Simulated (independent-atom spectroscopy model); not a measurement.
## X-ray fluorescence of Fe₄Bi₂O₉

Material: Fe₄Bi₂O₉, density 6.364 g/cm³ (from a DFT-relaxed cell). Calculated with the Sherman equation for a thick sample under monochromatic light: primary fluorescence only, ideal detector. Only a fixed set of main lines is modelled (Kα, Kβ; from Sc Lℓ, Lη, Lα, Lβ1-4,6,15, Lγ1-3; from Gd Mα and Mβ, which are rough), and Siegbahn partners within 80 eV are merged at their weighted mean. Lines under 1 keV or 0.3 % are left out.

Conditions: 12 keV photons, incidence 60°, take-off 40° from the surface.

```csv
energy (keV),assignment,relative intensity,depth (μm)
2.422,"Bi Mα1,2",2.4,1.1
2.525,Bi Mβ,1.5,1.3
6.400,"Fe Kα1,2",100.0,3.4
7.058,"Fe Kβ1,3",16.3,4.1
```

The depth is the 1/e sampling depth of each line in this geometry.

Question: How do the shares of the listed intensity compare with the atomic fractions?

Answer: Fe: 96.8 % of the intensity, 26.7 % of the atoms; Bi: 3.2 % of the intensity, 13.3 % of the atoms. Excitation, fluorescence yield and absorption in the matrix differ from line to line. No peak is listed for O (not excited, outside the range or under the cut).
